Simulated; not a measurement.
Crystal: LaS.

```xyz
2
Lattice="0.0000 2.9270 2.9270 2.9270 0.0000 2.9270 2.9270 2.9270 0.0000" Properties=species:S:1:pos:R:3 pbc="T T T"
La    0.0000    0.0000    0.0000
S     2.9270    2.9270    2.9270
```

- Program: an electronic-structure code
- Task: relaxation of cell and atoms
- Functional: PBEsol
- Potentials or basis: built-in PAW
- Cutoff: 420 eV (not typed: the program's choice for these potentials)
- k mesh: 8 × 8 × 8
- Occupations: fermi-dirac, width 0.05 eV
- Spin: no spin polarisation
- Hubbard terms: La f U = 2 eV

At the start: volume 25.08 Å³/atom.

Q: Where does the relaxation end?

A: It ends after 4 steps and the volume is 24.61 Å³/atom (-1.8 %); space group Fm-3m (No. 225, to 0.05 Å).

Step by step:
```csv
step,energy change (eV),largest force (eV/Å),volume (Å³)
1,0.0000,0.0000,50.15
2,-0.0047,0.0000,49.27
3,-0.0047,0.0000,49.23
4,-0.0047,0.0000,49.23
```

Final structure:
```cif
data_structure
_symmetry_space_group_name_H-M 'P 1'
_symmetry_Int_Tables_number 1
_cell_length_a 4.1137
_cell_length_b 4.1137
_cell_length_c 4.1137
_cell_angle_alpha 60.000
_cell_angle_beta 60.000
_cell_angle_gamma 60.000
_cell_volume 49.23
loop_
_atom_site_label
_atom_site_type_symbol
_atom_site_fract_x
_atom_site_fract_y
_atom_site_fract_z
_atom_site_occupancy
La1 La 0.00000 0.00000 0.00000 1
S1 S 0.50000 0.50000 0.50000 1
```

Caveat: the magnetic or orbital state may not be the lowest; the plane-wave basis is chosen anew once the cell has moved, so the energies of steps on either side of that aren't comparable; U without spin polarisation on a metal has little footing; the PAW data sets come from PBE, with cores solved anew for the run's functional, which leaves a small shift of forces and pressure.

Cost: the PBEsol+U cell relaxation behind this (2 atoms in its input) took 5.8 s of wall time on 2 threads of Arm Neoverse V1, with a peak memory of 0.35 GiB. Launch command: `dft run input.yaml --threads 2 --pin off --max-ram 5632MiB --backend cpu --events-out ev --progress --plain --runs-dir out`. The host was shared, so the time is rough. The program was a development build.
